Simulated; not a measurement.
The system is EuGe3Pt.

```
Pt Eu Ge
1.0
    -2.23165    2.23165    5.03125
     2.23165   -2.23165    5.03125
     2.23165    2.23165   -5.03125
Pt Eu Ge
1 1 3
Direct
  0.64751 0.64751 0.00000
  0.00000 0.00000 0.00000
  0.25688 0.75688 0.50000
  0.75688 0.25688 0.50000
  0.40450 0.40450 0.00000
```

Below is the output of the program for this cell. Logs are shortened: lines on timing, memory, paths and dates and some standing lists are left out, and cuts for length are marked.

```text
Warning: where an SCF of this run starts from atoms to list the orders of its open shells, Eu (site 1, from 0) starts with 6.32 μB on its 4f shell and 0.68 μB on its 5d shell, in the place of the 8.50 μB that the deck gives it: its open shells can hold no more by Hund's first rule. To start from spheres of the given moment, type scf.initial_density.shell_occupations: []
Warning: RAYON_NUM_THREADS=2 ignored (pool sized by the plan → 2); use --threads N
Engine: dft, aarch64-unknown-linux-gnu
Pseudopotentials: kind: paw
Pseudopotential: Pt, paw, valence charge 18, recommended cutoff 420 eV (normal), Pt.paw
Pseudopotential: Eu, paw, valence charge 17, recommended cutoff 420 eV (normal), Eu.paw
Pseudopotential: Ge, paw, valence charge 14, recommended cutoff 420 eV (normal), Ge.paw
Functional definition: PBEsol
  exchange = pbesol_x
  correlation = pbesol_c
Crystal: 5 atoms, lattice volume = 100.228 Å³
Basis set: ecut = 420 eV, 1977 PW (Γ), exchange–correlation on 80×80×80 points (8 copies of the dense FFT grid, shifted against one another)
Bands: 52, of which v1, the nominal top of the filled ones, is band 39 counted from 1 (38 counted from 0)
Symmetry: 8 space group operations
Space group: I4mm (ITA 107), of the structure as read, at distance tolerance 4.6e-5 Å
[... 48 lines left out ...]
  E_band       = -513.585521
  E_kinetic    = 1328.602131
  E_local      = -10368.075309  (includes V_loc(G=0)·N_el)
  E_nonlocal   = 1930.581075
  E_hartree    = 4373.193505
  E_xc         = -665.324561
  E_vxc        = -704.331342  (∫ρ·V_xc dr)
  E_paw        = -21536.018846  (= ΣΔE_a)
  E_vpaw       = -1446.750058  (= ΣTr[D̂ρ^β])
  E_aug_tail   = 0.001114  (compensation charges beyond the density's cutoff)
  E_ewald      = -8878.903322
  E_core_change = 3.627621  (= ΣΔE_core)
  E_smearing   = -0.022320  (= −TS)
  E_closure    = 0.000000  (closes the sum)
  Σ components = -33812.338912   (vs F -33812.338912, Δ=0.00e0)
--- Forces (eV/Å), atoms counted from 1 ---
  atom   1  Pt     0.00000000     0.00000000    -0.04767556
  atom   2  Eu     0.00000000     0.00000000    -0.15425748
  atom   3  Ge    -0.00000000     0.00000000     0.08557080
  atom   4  Ge     0.00000000    -0.00000000     0.08557080
  atom   5  Ge    -0.00000000    -0.00000000     0.03078658
  max |Σ_I F_I| component: 4.85e-6 eV/Å
--- Stress (GPa, compression-positive) ---
       -1.627864       0.000000      -0.000000
        0.000000      -1.627864      -0.000000
       -0.000000       0.000000      -2.497232
  P = ⅓ Tr σ = -1.9177 GPa (-19.177 kbar)
--- Band table (eV; the first three rows and the last of 118) ---
  k-point 0 ↑: bands = ["-85.3456", "-39.5470", "-39.5470", "-39.5391", "-27.6083", "-11.0254", "-11.0240", "-10.9910", "-10.9880", "-10.9880", "-10.9251", "-10.9216", "-10.9090", "-10.9090", "-10.8972", "-10.8230", "-10.8069", "-10.7935", "-10.7769", "-10.7769", "-6.4126", "-6.3265", "-6.3265", "1.3861", "6.1258", "6.2620", "8.3666", "8.3666", "9.4609", "9.9599", "10.3115", "10.3798", "11.6364", "11.6364", "13.0905", "13.0905", "13.3435", "13.3435", "13.3601", "13.3965", "13.4061", "14.2365", "14.2365", "14.3928", "14.5171", "16.8118", "17.6331", "17.6745", "17.6745", "17.8410", "18.7557", "18.7557"]
  k-point 1 ↑: bands = ["-85.3456", "-39.5471", "-39.5471", "-39.5391", "-27.6077", "-11.0255", "-11.0163", "-10.9947", "-10.9891", "-10.9849", "-10.9291", "-10.9217", "-10.9138", "-10.9093", "-10.8958", "-10.8227", "-10.8057", "-10.7964", "-10.7760", "-10.7759", "-6.4096", "-6.3402", "-6.3367", "1.6265", "5.7775", "6.2379", "8.1265", "8.4621", "9.7100", "9.8163", "10.1661", "10.6064", "11.8515", "12.0675", "12.4750", "12.8355", "13.3359", "13.3396", "13.3718", "13.3914", "13.4138", "13.5194", "13.5536", "14.9182", "15.7255", "16.3371", "17.0857", "17.5738", "17.9912", "18.7108", "18.7993", "19.4321"]
  k-point 2 ↑: bands = ["-85.3456", "-39.5473", "-39.5473", "-39.5389", "-27.6064", "-11.0244", "-11.0042", "-10.9984", "-10.9913", "-10.9800", "-10.9481", "-10.9249", "-10.9119", "-10.9090", "-10.8936", "-10.8224", "-10.8004", "-10.8000", "-10.7765", "-10.7746", "-6.4035", "-6.3688", "-6.3614", "2.3027", "5.1575", "6.0433", "7.8966", "8.7311", "9.2974", "9.7589", "10.0277", "10.7472", "11.4744", "11.7493", "12.0532", "13.2486", "13.3240", "13.3314", "13.3583", "13.3718", "13.3978", "13.4004", "14.1609", "15.1983", "15.8343", "17.0208", "17.2123", "17.5164", "17.8984", "18.7583", "19.0448", "19.9697"]
  k-point 58 ↓: bands = ["-85.3544", "-39.5558", "-39.5558", "-39.5530", "-24.5937", "-11.0300", "-11.0277", "-10.9944", "-10.9923", "-10.9923", "-10.9264", "-10.9253", "-10.9126", "-10.9126", "-10.9028", "-10.8256", "-10.8098", "-10.7973", "-10.7799", "-10.7799", "-4.2644", "-4.0934", "-4.0934", "2.0872", "4.8999", "5.9556", "8.7229", "8.7440", "8.7440", "9.9843", "10.7719", "10.7719", "11.0538", "13.0219", "15.3117", "15.3117", "15.5666", "15.6021", "16.0937", "16.5754", "16.6212", "16.6212", "17.2910", "17.6526", "17.6692", "17.6692", "18.0389", "18.1079", "18.1079", "18.4956", "18.9541", "19.5722"]
```

Task: What input gives this log?

Result: Single point with PBEsol, collinear spin, ferromagnetic start. The files as run (others can give the same):

input.yaml
```yaml
crystal:
  lattice:
    - [-2.23165, 2.23165, 5.03125]
    - [2.23165, -2.23165, 5.03125]
    - [2.23165, 2.23165, -5.03125]
  atoms:
    - { symbol: Pt, position: [0.64751, 0.64751, 0.0] }
    - { symbol: Eu, position: [0.0, 0.0, 0.0], spin: 8.5 }
    - { symbol: Ge, position: [0.25688, 0.75688, 0.5] }
    - { symbol: Ge, position: [0.75688, 0.25688, 0.5] }
    - { symbol: Ge, position: [0.4045, 0.4045, 0.0] }
hamiltonian:
  xc: pbesol
  pseudopotentials: { kind: paw }
magnetization:
  spin_polarized: true
kpoints:
  mp_grid: { grid: [8, 8, 8] }
scf:
  occupations: { method: fermi_dirac, width: 0.05 }
output:
  forces: true
  stress: true
  eigenvalues: true
  write_density: true
  write_potential: true
  elf: true
  volumetric_format: npy
```

Potentials or basis: built-in PAW.
The run is started by
```console
$ dft run input.yaml --threads 2 --pin off --max-ram 5632MiB --backend cpu --events-out ev --progress --plain --runs-dir out
```

Caveat: without U or exact exchange the f levels are misplaced, which can close gaps and shift moments and volumes; the PAW data sets come from PBE, with cores solved anew for the run's functional, which leaves a small shift of forces and pressure.
